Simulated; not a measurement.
TiRh under pressure

Theory: DFT PBEsol, scalar-relativistic, plane waves, PAW. Run with 420 eV cutoff, 14×14×12 k-mesh, Gaussian smearing of 0.10 eV, no spin polarisation.

Starting point, cell and atoms relaxed:

```
Ti Rh
1.0
     2.92635    0.00000    0.00000
     0.00000    2.92635    0.00000
     0.00000    0.00000    3.37021
Ti Rh
1 1
Direct
  0.50000 0.50000 0.50000
  0.00000 0.00000 0.00000
```

Cell and atoms are relaxed at each pressure within the symmetry of the start, at zero temperature, so transitions that lower the symmetry aren't seen. The k-mesh given is that at zero pressure and may differ at others. a, b and c are the lengths of the cell vectors above.

Pressures computed: -3, 3, 8, 15, 30, 60 GPa.

Question: At which pressure does the cell have a = 2.738, b = 2.738 and c = 3.184 Å?

Answer: About 60 GPa, where V/V0 = 0.827.

Run times: 7 of the runs behind this (inputs of 2 atoms) took 24 to 41 s of wall time each (median 25 s), on one thread of Arm Neoverse V2. Among them: PBEsol cell relaxation, 34 s. The hosts were shared, and the program was a development build.
